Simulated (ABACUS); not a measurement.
# BaFeO3 (Pm-3m) in ABACUS: reference runs

Reference runs on BaFeO3: the cell as given and a disturbed copy.

Everything below comes from runs of ABACUS 3.10.1. Logs are shortened: lines on timing, memory, paths and dates and some standing lists are left out, and cuts for length are marked.

### 1 Starting point

Symmetry: Pm-3m, No. 221, cubic system. Conventional cell: a = 4.020 Å, b = 4.020 Å, c = 4.020 Å, α = 90.00°, β = 90.00°, γ = 90.00°. Ba (site symmetry m-3m) is surrounded by 12 O at 2.84 Å. Fe (site symmetry m-3m) has 6 O at 2.01 Å as nearest neighbours. Around O (site symmetry 4/mmm) lie 2 Fe at 2.01 Å.

### 2 Single point, PBE, collinear spin, ferromagnetic start

Input file INPUT:

```
INPUT_PARAMETERS
suffix              BaFeO3
calculation         scf
basis_type          pw
pseudo_dir          ./
symmetry            1
dft_functional      pbe
ecutwfc             90
pseudo_rcut         10
nspin               2
nbands              29
ks_solver           dav
smearing_method     fd
smearing_sigma      0.00367493
scf_thr             1e-08
scf_nmax            100
mixing_type         broyden
mixing_beta         0.4
cal_force           1
cal_stress          1
kpar                4
```

Input file STRU:

```
ATOMIC_SPECIES
Ba 137.3270 Ba.upf
Fe 55.8450 Fe.upf
O 15.9990 O.upf

LATTICE_CONSTANT
1.8897261246

LATTICE_VECTORS
4.0200000000 0.0000000000 0.0000000000
0.0000000000 4.0200000000 0.0000000000
0.0000000000 0.0000000000 4.0200000000

ATOMIC_POSITIONS
Direct

Ba
0.0
1
0.0000000000 0.0000000000 0.0000000000 1 1 1 mag 0

Fe
0.0
1
0.5000000000 0.5000000000 0.5000000000 1 1 1 mag 3

O
0.0
3
0.5000000000 0.0000000000 0.5000000000 1 1 1 mag 0
0.0000000000 0.5000000000 0.5000000000 1 1 1 mag 0
0.5000000000 0.5000000000 0.0000000000 1 1 1 mag 0
```

Input file KPT:

```
K_POINTS
0
Gamma
7 7 7 0 0 0
```

Potentials or basis: PseudoDojo NC SR 0.4.1 PBE standard, plane waves.

Command:

```
> OMP_NUM_THREADS=1 mpirun -np 4 abacus > log
```

running log:

```text
ABACUS v3.10.1

               Atomic-orbital Based Ab-initio Computation at UStc

 ------------------------------------------------------------------------------------

 READING GENERAL INFORMATION
                           global_out_dir = OUT.BaFeO3/
                           global_in_card = INPUT
                               pseudo_dir = ./
                              orbital_dir =
                                    DSIZE = 4
                                    GSIZE = 1

 READING UNITCELL INFORMATION
                                    ntype = 3
                  lattice constant (Bohr) = 1.88973
              lattice constant (Angstrom) = 1

 READING ATOM TYPE 1
                               atom label = Ba
                      L=0, number of zeta = 1
                      L=1, number of zeta = 1
                      L=2, number of zeta = 1
             number of atom for this type = 1
               magnetization of element 1 = 0

 READING ATOM TYPE 2
                               atom label = Fe
                      L=0, number of zeta = 1
                      L=1, number of zeta = 1
                      L=2, number of zeta = 1
             number of atom for this type = 1
               magnetization of element 2 = 3

 READING ATOM TYPE 3
                               atom label = O
                      L=0, number of zeta = 1
                      L=1, number of zeta = 1
                      L=2, number of zeta = 1
             number of atom for this type = 3
               magnetization of element 3 = 0

                        TOTAL ATOM NUMBER = 5
DIRECT COORDINATES
    atom                   x                   y                   z     mag                  vx                  vy                  vz
taud_Ba1            0.0000000000        0.0000000000        0.0000000000  0.0000        0.0000000000        0.0000000000        0.0000000000
taud_Fe1            0.5000000000        0.5000000000        0.5000000000  3.0000        0.0000000000        0.0000000000        0.0000000000
taud_O1            0.5000000000        0.0000000000        0.5000000000  0.0000        0.0000000000        0.0000000000        0.0000000000
taud_O2            0.0000000000        0.5000000000        0.5000000000  0.0000        0.0000000000        0.0000000000        0.0000000000
taud_O3            0.5000000000        0.5000000000        0.0000000000  0.0000        0.0000000000        0.0000000000        0.0000000000

                          Volume (Bohr^3) = 438.404
                             Volume (A^3) = 64.9647

 Lattice vectors: (Cartesian coordinate: in unit of a_0)
                +4.02                  +0                  +0
                   +0               +4.02                  +0
                   +0                  +0               +4.02
 Reciprocal vectors: (Cartesian coordinate: in unit of 2 pi/a_0)
            +0.248756                  -0                  +0
[... 214 lines left out ...]
 projector 2 L=0
 projector 3 L=1
 projector 4 L=1
 projector 5 L=2
      TOTAL NUMBER OF NONLOCAL PROJECTORS = 75

 Init Non-Local PseudoPotential table :
 Init Non-Local-Pseudopotential done.

                                     npwx = 6355

 Make real space PAO into reciprocal space.
       max mesh points in Pseudopotential = 1001
     dq(describe PAO in reciprocal space) = 0.01
                                    max q = 1143

 number of pseudo atomic orbitals for Ba is 3
WARNING: norm of atomic wavefunction # 3 of atomic type Ba is 0.995853, renormalized

 number of pseudo atomic orbitals for Fe is 4
WARNING: norm of atomic wavefunction # 4 of atomic type Fe is 0.999905, renormalized

 number of pseudo atomic orbitals for O is 2

 -------------------------------------------
 SELF-CONSISTENT
 -------------------------------------------
                                 init_chg = atomic

 PW ALGORITHM --------------- ION=   1  ELEC=   1--------------------------------

          total magnetism (Bohr mag/cell) = 3.99925
       absolute magnetism (Bohr mag/cell) = 4.03324
                        nelec for spin up = 23.9996
                      nelec for spin down = 20.0004
[... 193 lines left out ...]
 Density error is 4.42603749222e-09
                          Error Threshold = 1.05369721162e-10
----------------------------------------------------------
     Energy           Rydberg                 eV
----------------------------------------------------------
 E_KohnSham     -406.3061093567      -5528.0782194625
 E_KS(sigma->0) -406.3059468254      -5528.0760081104
 E_Harris       -406.3064907079      -5528.0834080118
 E_band         -24.0674075168       -327.4538783162
 E_one_elec     -197.7448014888      -2690.4560501272
 E_Hartree      123.8386213998       1684.9108835022
 E_xc           -73.8774559269       -1005.1543543501
 E_Ewald        -258.5221482781      -3517.3742757832
 E_entropy(-TS) -0.0003250626        -0.0044227042
 E_descf        0.0000000000         0.0000000000
 E_exx          0.0000000000         0.0000000000
 E_Fermi        0.7488936973         10.1892214798
----------------------------------------------------------

 charge density convergence is achieved
 final etot is -5528.0782195 eV
 EFERMI = 10.18922148 eV

 STATE ENERGY(eV) AND OCCUPATIONS    NSPIN == 2
SPIN UP :
 1/5 kpoint (Cartesian) = 0.0000 0.0000 0.0000 (6355 pws)
       1       -80.0988     0.00291545
       2       -46.1823     0.00291545
       3       -46.1823     0.00291545
       4       -46.1823     0.00291545
       5       -14.8320     0.00291545
       6       -7.42980     0.00291545
[... 145 lines left out ...]
      28        17.1499    1.21316e-62
      29        18.3319    6.56443e-73

SPIN DOWN :
 1/5 kpoint (Cartesian) = 0.0000 0.0000 0.0000 (6355 pws)
       1       -76.4618     0.00291545
       2       -42.3829     0.00291545
       3       -42.3829     0.00291545
       4       -42.3829     0.00291545
       5       -14.8170     0.00291545
       6       -7.15269     0.00291545
[... 21 lines left out ...]
      28        16.7501    3.00553e-60
      29        18.2009    7.52402e-73

[... levels at 4 further k points ...]

------------------------------------------------------------------------------------------
 TOTAL-FORCE (eV/Angstrom)
------------------------------------------------------------------------------------------
                       Ba1         0.0000000000         0.0000000000         0.0000000000
                       Fe1         0.0000000000         0.0000000000         0.0000000000
                        O1         0.0000000000         0.0000000000         0.0000000000
                        O2         0.0000000000         0.0000000000         0.0000000000
                        O3         0.0000000000         0.0000000000         0.0000000000
------------------------------------------------------------------------------------------

----------------------------------------------------------------
 TOTAL-STRESS (KBAR)
----------------------------------------------------------------
       -54.0451738053        -0.0000000000        -0.0000000000
         0.0000000000       -54.0451738053        -0.0000000000
        -0.0000000000        -0.0000000000       -54.0451738053
----------------------------------------------------------------
 TOTAL-PRESSURE: -54.045174 KBAR

 --------------------------------------------
 !FINAL_ETOT_IS -5528.0782194624771364 eV
 --------------------------------------------
```

stdout:

```text
Total thread number: 4,Local thread limit: 256
                              ABACUS v3.10.1

               Atomic-orbital Based Ab-initio Computation at UStc

[... 43 lines left out ...]
 TOTAL-STRESS (KBAR)
----------------------------------------------------------------
       -54.0451738053        -0.0000000000        -0.0000000000
         0.0000000000       -54.0451738053        -0.0000000000
        -0.0000000000        -0.0000000000       -54.0451738053
----------------------------------------------------------------
 TOTAL-PRESSURE: -54.045174 KBAR
```

Wall time 59 s (4 MPI ranks of AMD EPYC 7R43 (Zen 3), shared host); peak memory 0.72 GiB.

What came out:

| Property | Result |
| --- | --- |
| Free energy | -5528.0782 eV |
| Pressure | -5.4 GPa |
| Band gap on the k mesh | none (metal or under the smearing width) |
| Net moment | 3.89 μB per cell |
| Absolute moment | 3.99 μB per cell |

Caveat: this release of the barium file is off; a cell with one magnetic atom can't hold antiferromagnetic order, which such compounds often take; semilocal functionals often make such compounds metallic where correlation or magnetic order opens a gap, which also shifts bond lengths. With open d or f shells a metallic result of PBE can be an artefact of self-interaction; +U or a hybrid may open a gap.

### 3 Single point, PBE, collinear spin, ferromagnetic start (atoms moved at random, drawn with an rms of 0.05 Å)

INPUT is that of step 2.

Input file STRU:

```
ATOMIC_SPECIES
Ba 137.3270 Ba.upf
Fe 55.8450 Fe.upf
O 15.9990 O.upf

LATTICE_CONSTANT
1.8897261246

LATTICE_VECTORS
4.0200000000 0.0000000000 0.0000000000
0.0000000000 4.0200000000 0.0000000000
0.0000000000 0.0000000000 4.0200000000

ATOMIC_POSITIONS
Direct

Ba
0.0
1
-0.0018700000 0.0161630000 -0.0092520000 1 1 1 mag 0

Fe
0.0
1
0.5005160000 0.5030510000 0.5081850000 1 1 1 mag 3

O
0.0
3
0.5155220000 -0.0062190000 0.5154610000 1 1 1 mag 0
-0.0009770000 0.4941280000 0.5001240000 1 1 1 mag 0
0.5050590000 0.5119000000 -0.0132590000 1 1 1 mag 0
```

KPT is that of step 2.

Potentials or basis: PseudoDojo NC SR 0.4.1 PBE standard, plane waves.

Command:

```
> OMP_NUM_THREADS=1 mpirun -np 4 abacus > log
```

It took 6.3 min on 4 MPI ranks of AMD EPYC 7R43 (Zen 3), shared host; peak memory 1.6 GiB.

Results (log left out):

- Free energy: -5528.0249 eV
- Pressure: -4.5 GPa
- Largest force: 0.636 eV/Å
- Band gap on the k mesh: none (metal or under the smearing width)
- Net moment: 3.91 μB per cell
- Absolute moment: 3.99 μB per cell

Forces on the atoms (eV/Å):
```
Ba   0.134 -0.319  0.292
Fe   0.118  0.275  0.181
O   -0.362  0.175 -0.493
O    0.256  0.111 -0.188
O   -0.146 -0.241  0.208
```

Stress tensor (GPa, compression positive):
```
-4.96 -0.05  0.10
-0.05 -4.70 -0.39
 0.10 -0.39 -3.99
```

Levels at points of the mesh, in eV from the Fermi level:
Spin up:
| k point | band 21 | band 22 | band 23 | band 24 | band 25 | band 26 |
| --- | --- | --- | --- | --- | --- | --- |
| (0.00, 0.00, 0.00) | -1.65 | -1.64 | -0.79 | -0.79 | -0.76 | 4.88 |
Spin down:
```tsv
k point	band 18	band 19	band 20	band 21	band 22	band 23
(0.00, 0.00, 0.00)	-0.70	-0.59	-0.52	-0.12	-0.06	0.05
```

Caveat: this release of the barium file is off; a cell with one magnetic atom can't hold antiferromagnetic order, which such compounds often take; semilocal functionals often make such compounds metallic where correlation or magnetic order opens a gap, which also shifts bond lengths.
